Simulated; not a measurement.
# Hf (Im-3m): notebook

One crystal, Hf, is run at these levels: r2SCAN; tasks: single point, equation of state.

Everything below comes from runs of the program. Logs are shortened: lines on timing, memory, paths and dates and some standing lists are left out, and cuts for length are marked.

## (1) The structure

Symmetry: Im-3m, No. 229, cubic system. Conventional cell: a = 3.610 Å, b = 3.610 Å, c = 3.610 Å, α = 90.00°, β = 90.00°, γ = 90.00°. Around Hf (site symmetry m-3m) lie 8 Hf at 3.13 Å.

This isn't the form of Hf at room conditions, which is hcp.

## (2) Single point, r2SCAN, 22.11 Å³/atom (volume scaled by 0.94)

File input.yaml:

```yaml
crystal:
  lattice:
    - [-1.7681529262, 1.7681529262, 1.7681529262]
    - [1.7681529262, -1.7681529262, 1.7681529262]
    - [1.7681529262, 1.7681529262, -1.7681529262]
  atoms:
    - { symbol: Hf, position: [0.0, 0.0, 0.0] }
hamiltonian:
  xc: r2scan
  pseudopotentials: { kind: paw }
kpoints:
  mp_grid: { grid: [10, 10, 10] }
scf:
  occupations: { method: fermi_dirac, width: 0.05 }
output:
  forces: true
  stress: true
  eigenvalues: true
```

Potentials or basis: built-in PAW.

The run is started by

```console
> dft run input.yaml --threads 2 --pin off --max-ram 5632MiB --backend cpu --events-out ev --progress --plain --runs-dir out
```

The log of the run:

```text
Warning: RAYON_NUM_THREADS=2 ignored (pool sized by the plan → 2); use --threads N
Engine: dft, x86_64-unknown-linux-gnu
Pseudopotentials: kind: paw
Pseudopotential: Hf, paw, valence charge 26, recommended cutoff 500 eV (meta_gga), Hf.paw
Functional definition: r2SCAN
  parameter k0 = 0.174
  parameter k1 = 0.065
  parameter a1 = 4.9479
  exchange = r2scan_x(k0 = k0, k1 = k1, a1 = a1)
  correlation = r2scan_c
Crystal: 1 atoms, lattice volume = 22.112 Å³
Basis set: ecut = 500 eV, 555 PW (Γ), exchange–correlation on 96×96×96 points (64 copies of the dense FFT grid, shifted against one another)
Bands: 17, of which v1, the nominal top of the filled ones, is band 13 counted from 1 (12 counted from 0)
Symmetry: 48 space group operations
Space group: Im-3m (ITA 229), of the structure as read, at distance tolerance 2.8e-5 Å
k-points: 47 of 1000
Non-local potential: Hf, projectors of the file, l = 0: 3, l = 1: 2, l = 2: 2, l = 3: 3
PAW form: soft (Blöchl's): semilocal exchange-correlation on the pseudo side does not see the compensation charge
PAW frozen core: Hf, regenerated for the run's functional (the file was generated under x = pbe(κ = 0.804, μ = 0.2195149727645171), c = pbe(β = 0.06672455060314922))
PAW one-centre angular grid: Hf, 974 points (default); XC on 160 Gauss nodes
Initial density: superposition of atomic densities (neutral atoms: chi_scale 0, normalization atom), corrected by the library's trained network
Initial wavefunctions: pseudopotential atomic-orbital guess
Functional: x = r2scan, c = r2scan; τ floored in thin density (d = 2e-4 eV/Å³)
SCF iter   1: F=—  HF=-15732.859680 eV  |F-HF|=—  |Δ(HF+E_count)|=         —  Δρ=6.67e-3  dr2=5.44e-3  dr2_τ=1.57e-2  ethr=1.77e-3  ⟨swp⟩=4.6  Hψ=3406  notcnv=0
preconditioner: auto → Kerker (q_TF=auto, 2.803 Å⁻¹)  [metal: Δε(μ)=0.060 eV  Ē_g=19.407 eV  σ=0.050 eV  W_gap=0.28  n_scr=12 (ndim 8)  ℏωp=38.7 eV  f_vac=0.000  D(μ)=1.54/eV (n_scr^D=12)]
SCF iter   2: F=—  HF=-15732.865126 eV  |F-HF|=—  |Δ(HF+E_count)|=   5.45e-3  Δρ=3.12e-3  dr2=1.20e-3  dr2_τ=7.72e-4  ethr=2.09e-5  ⟨swp⟩=3.1  Hψ=2183  notcnv=0  defer=3
SCF iter   3: F=—  HF=-15732.864822 eV  |F-HF|=—  |Δ(HF+E_count)|=   3.05e-4  Δρ=2.43e-3  dr2=7.22e-4  dr2_τ=1.02e-4  ethr=4.61e-6  ⟨swp⟩=2.3  Hψ=1452  notcnv=0  defer=3
SCF iter   4: F=—  HF=-15732.865245 eV  |F-HF|=—  |Δ(HF+E_count)|=   4.24e-4  Δρ=4.95e-4  dr2=2.55e-5  dr2_τ=4.76e-6  ethr=2.78e-6  ⟨swp⟩=2.0  Hψ=1425  notcnv=0  defer=3
SCF iter   5: F=—  HF=-15732.865239 eV  |F-HF|=—  |Δ(HF+E_count)|=   6.44e-6  Δρ=1.53e-4  dr2=5.51e-6  dr2_τ=4.27e-7  ethr=9.80e-8  ⟨swp⟩=2.0  Hψ=1408  notcnv=0  defer=3
SCF iter   6: F=—  HF=-15732.865240 eV  |F-HF|=—  |Δ(HF+E_count)|=   1.02e-6  Δρ=1.45e-5  dr2=2.52e-8  dr2_τ=5.93e-9  ethr=3.85e-10  ⟨swp⟩=4.6  Hψ=3999  notcnv=0
SCF iter   7: F=-15732.865240 eV  HF=-15732.865240 eV  |F-HF|=3.30e-9  |Δ(HF+E_count)|=   6.28e-8  Δρ=6.41e-6  dr2=6.54e-9  dr2_τ=4.35e-10  ethr=9.70e-11  ⟨swp⟩=5.0  Hψ=3150  notcnv=0
SCF 1 converged in 7 iterations: F = -15732.865240 eV  dr2 = 6.54e-9
SCF converged after 7 iterations
Free energy (F): -15732.865240 eV
Harris-Foulkes:  -15732.865240 eV  (|F-HF|=3.30e-9)
Internal energy: -15732.851891 eV  (E = F + TS)
E sigma→0 (E₀):  -15732.858565 eV
Entropy (-TS):   -0.013349 eV (-13.349 meV/atom)
Fermi energy:    19.720378 eV
--- Per-component energies (eV) ---
  E_band       = 27.681446
  E_kinetic    = 425.050114
  E_local      = -5039.914288  (includes V_loc(G=0)·N_el)
  E_nonlocal   = -1248.808963
  E_hartree    = 2374.794663
  E_xc         = -283.366739
  E_vxc        = -293.400876  (∫ρ·V_xc dr)
  E_paw        = -6952.186959  (= ΣΔE_a)
  E_vpaw       = 1420.636450  (= ΣTr[D̂ρ^β])
  E_aug_tail   = -0.000001  (compensation charges beyond the density's cutoff)
  E_vtau       = 14.530569  (kinetic-family band-sum trace: ∫τ·v_τ [+ j·A + Jᵃ·Aᵃ] dr)
  E_ewald      = -5008.741241
  E_core_change = 0.321522  (= ΣΔE_core)
  E_smearing   = -0.013349  (= −TS)
  E_closure    = 0.000000  (closes the sum)
  Σ components = -15732.865240   (vs F -15732.865240, Δ=0.00e0)
--- Forces (eV/Å), atoms counted from 1 ---
  atom   1  Hf     0.00000000    -0.00000000     0.00000000
  max |Σ_I F_I| component: 1.25e-30 eV/Å
--- Stress (GPa, compression-positive) ---
        0.336729       0.000000       0.000000
        0.000000       0.336729      -0.000000
       -0.000000       0.000000       0.336729
  P = ⅓ Tr σ = 0.3367 GPa (3.367 kbar)
--- Band table (eV; the first three rows and the last of 47) ---
  k-point 0: bands = ["-43.5741", "-11.1647", "-11.1647", "-11.1647", "8.0034", "8.0034", "8.0034", "8.0848", "8.0848", "8.0848", "8.1134", "12.2979", "21.4719", "21.4719", "21.4719", "24.3357", "24.3357"]
  k-point 1: bands = ["-43.5668", "-11.2547", "-11.1922", "-11.1652", "8.0058", "8.0089", "8.0089", "8.0797", "8.0827", "8.0829", "8.1068", "12.6832", "21.2000", "21.3360", "21.8526", "23.9524", "24.3342"]
  k-point 2: bands = ["-43.5476", "-11.4840", "-11.2636", "-11.1665", "8.0110", "8.0235", "8.0237", "8.0675", "8.0704", "8.0791", "8.0976", "13.7316", "20.5731", "20.7287", "22.9567", "23.7087", "24.3997"]
  k-point 46: bands = ["-43.4400", "-11.7742", "-11.7742", "-11.7742", "7.9877", "8.0410", "8.0410", "8.0410", "8.0920", "8.0920", "8.0920", "16.9419", "16.9419", "26.8827", "26.8827", "26.8827", "27.3523"]
```

Wall time 10 s (2 threads of Intel Xeon at 2.50GHz (Skylake/Cascade Lake), shared host); peak memory 0.37 GiB.

What came out:

| Item | Value |
| --- | --- |
| Free energy | -15732.8652 eV |
| Pressure | 0.3 GPa |
| Band gap on the k mesh | none (metal or under the smearing width) |

Caveat: the PAW data sets come from PBE, with cores solved anew for the run's functional, which leaves a small shift of forces and pressure.

## (3) Single point, r2SCAN, 22.58 Å³/atom (volume scaled by 0.96)

File input.yaml:

```yaml
crystal:
  lattice:
    - [-1.7806051177, 1.7806051177, 1.7806051177]
    - [1.7806051177, -1.7806051177, 1.7806051177]
    - [1.7806051177, 1.7806051177, -1.7806051177]
  atoms:
    - { symbol: Hf, position: [0.0, 0.0, 0.0] }
hamiltonian:
  xc: r2scan
  pseudopotentials: { kind: paw }
kpoints:
  mp_grid: { grid: [10, 10, 10] }
scf:
  occupations: { method: fermi_dirac, width: 0.05 }
output:
  forces: true
  stress: true
  eigenvalues: true
  write_density: true
  write_potential: true
  elf: true
  volumetric_format: npy
```

Potentials or basis: built-in PAW.

The run is started by

```console
> dft run input.yaml --threads 2 --pin off --max-ram 5632MiB --backend cpu --events-out ev --progress --plain --runs-dir out
```

Wall time 9.9 s (2 threads of Intel Xeon at 2.50GHz (Skylake/Cascade Lake), shared host); peak memory 0.38 GiB.

It converged, with:

* Free energy: -15732.8631 eV
* Pressure: -1.8 GPa
* Band gap on the k mesh: none (metal or under the smearing width)

Caveat: the PAW data sets come from PBE, with cores solved anew for the run's functional, which leaves a small shift of forces and pressure.

## (4) Single point, r2SCAN, 23.05 Å³/atom (volume scaled by 0.98)

Changes to input.yaml since step 3:

```diff
@@ -2,5 +2,5 @@
   lattice:
-    - [-1.7806051177, 1.7806051177, 1.7806051177]
-    - [1.7806051177, -1.7806051177, 1.7806051177]
-    - [1.7806051177, 1.7806051177, -1.7806051177]
+    - [-1.792885541, 1.792885541, 1.792885541]
+    - [1.792885541, -1.792885541, 1.792885541]
+    - [1.792885541, 1.792885541, -1.792885541]
   atoms:
```

The run is started by

```console
> dft run input.yaml --threads 2 --pin off --max-ram 5632MiB --backend cpu --events-out ev --progress --plain --runs-dir out
```

Run time: 12 s. Hardware: 2 threads of Intel Xeon at 2.50GHz (Skylake/Cascade Lake), shared host; peak memory 0.38 GiB.

Results (log left out):

| Item | Value |
| --- | --- |
| Free energy | -15732.8550 eV |
| Pressure | -3.7 GPa |
| Band gap on the k mesh | none (metal or under the smearing width) |

Caveat: the PAW data sets come from PBE, with cores solved anew for the run's functional, which leaves a small shift of forces and pressure.

## (5) Single point, r2SCAN, 23.52 Å³/atom

Changes to input.yaml since step 4:

```diff
@@ -2,5 +2,5 @@
   lattice:
-    - [-1.792885541, 1.792885541, 1.792885541]
-    - [1.792885541, -1.792885541, 1.792885541]
-    - [1.792885541, 1.792885541, -1.792885541]
+    - [-1.805, 1.805, 1.805]
+    - [1.805, -1.805, 1.805]
+    - [1.805, 1.805, -1.805]
   atoms:
```

The run is started by

```console
> dft run input.yaml --threads 2 --pin off --max-ram 5632MiB --backend cpu --events-out ev --progress --plain --runs-dir out
```

It used 7.3 s of CPU time on 2 threads of Intel(R) Xeon(R) Processor @ 2.50GHz (Skylake/Cascade Lake), with other jobs on the host, which was overloaded at the time.

It converged, with:

* Free energy: -15732.8415 eV
* Pressure: -5.5 GPa
* Band gap on the k mesh: none (metal or under the smearing width)

Caveat: the PAW data sets come from PBE, with cores solved anew for the run's functional, which leaves a small shift of forces and pressure.

## (6) Single point, r2SCAN, 23.99 Å³/atom (volume scaled by 1.02)

Changes to input.yaml since step 5:

```diff
@@ -2,5 +2,5 @@
   lattice:
-    - [-1.805, 1.805, 1.805]
-    - [1.805, -1.805, 1.805]
-    - [1.805, 1.805, -1.805]
+    - [-1.8169539908, 1.8169539908, 1.8169539908]
+    - [1.8169539908, -1.8169539908, 1.8169539908]
+    - [1.8169539908, 1.8169539908, -1.8169539908]
   atoms:
```

Potentials or basis: built-in PAW.

The run is started by

```console
> dft run input.yaml --threads 2 --pin off --max-ram 5632MiB --backend cpu --events-out ev --progress --plain --runs-dir out
```

It took 12 s on 2 threads of Intel Xeon at 2.50GHz (Skylake/Cascade Lake), shared host; peak memory 0.39 GiB.

Results (log left out):

| Property | Result |
| --- | --- |
| Free energy | -15732.8229 eV |
| Pressure | -7.1 GPa |
| Band gap on the k mesh | none (metal or under the smearing width) |

Caveat: the PAW data sets come from PBE, with cores solved anew for the run's functional, which leaves a small shift of forces and pressure.

## (7) Single point, r2SCAN, 24.46 Å³/atom (volume scaled by 1.04)

Changes to input.yaml since step 6:

```diff
@@ -2,5 +2,5 @@
   lattice:
-    - [-1.8169539908, 1.8169539908, 1.8169539908]
-    - [1.8169539908, -1.8169539908, 1.8169539908]
-    - [1.8169539908, 1.8169539908, -1.8169539908]
+    - [-1.8287527239, 1.8287527239, 1.8287527239]
+    - [1.8287527239, -1.8287527239, 1.8287527239]
+    - [1.8287527239, 1.8287527239, -1.8287527239]
   atoms:
```

The run is started by

```console
> dft run input.yaml --threads 2 --pin off --max-ram 5632MiB --backend cpu --events-out ev --progress --plain --runs-dir out
```

Wall time 12 s (2 threads of Intel Xeon at 2.50GHz (Skylake/Cascade Lake), shared host); peak memory 0.39 GiB.

It converged, with:

| Item | Value |
| --- | --- |
| Free energy | -15732.7997 eV |
| Pressure | -8.6 GPa |
| Band gap on the k mesh | none (metal or under the smearing width) |

Caveat: the PAW data sets come from PBE, with cores solved anew for the run's functional, which leaves a small shift of forces and pressure.

## (8) Single point, r2SCAN, 24.93 Å³/atom (volume scaled by 1.06)

File input.yaml:

```yaml
crystal:
  lattice:
    - [-1.8404011445, 1.8404011445, 1.8404011445]
    - [1.8404011445, -1.8404011445, 1.8404011445]
    - [1.8404011445, 1.8404011445, -1.8404011445]
  atoms:
    - { symbol: Hf, position: [0.0, 0.0, 0.0] }
hamiltonian:
  xc: r2scan
  pseudopotentials: { kind: paw }
kpoints:
  mp_grid: { grid: [10, 10, 10] }
scf:
  occupations: { method: fermi_dirac, width: 0.05 }
output:
  forces: true
  stress: true
  eigenvalues: true
```

The run is started by

```console
> dft run input.yaml --threads 2 --pin off --max-ram 5632MiB --backend cpu --events-out ev --progress --plain --runs-dir out
```

It took 11 s on 2 threads of Intel Xeon at 2.50GHz (Skylake/Cascade Lake), shared host; peak memory 0.38 GiB.

The run converged. Its results:

| Property | Result |
| --- | --- |
| Free energy | -15732.7723 eV |
| Pressure | -10.0 GPa |
| Band gap on the k mesh | none (metal or under the smearing width) |

Caveat: the PAW data sets come from PBE, with cores solved anew for the run's functional, which leaves a small shift of forces and pressure.

## (9) Equation of state, r2SCAN

Potentials or basis: built-in PAW.

No new run: the results of the series are fitted here.

What came out:

```yaml
Equilibrium_volume: "22.18 Å³/atom (rough: see the caveat)"
Bulk_modulus: 102 GPa (rough)
```

Energy against volume, from the lowest point:
| volume (Å³/atom) | energy (meV/atom) |
| --- | --- |
| 22.112 | 0.00 |
| 22.582 | 2.17 |
| 23.052 | 10.26 |
| 23.523 | 23.79 |
| 23.993 | 42.33 |
| 24.464 | 65.51 |
| 24.934 | 92.93 |

Caveat: the minimum lies near or beyond the end of the volumes run; the PAW data sets were made with another functional, which shifts forces and pressure a little.
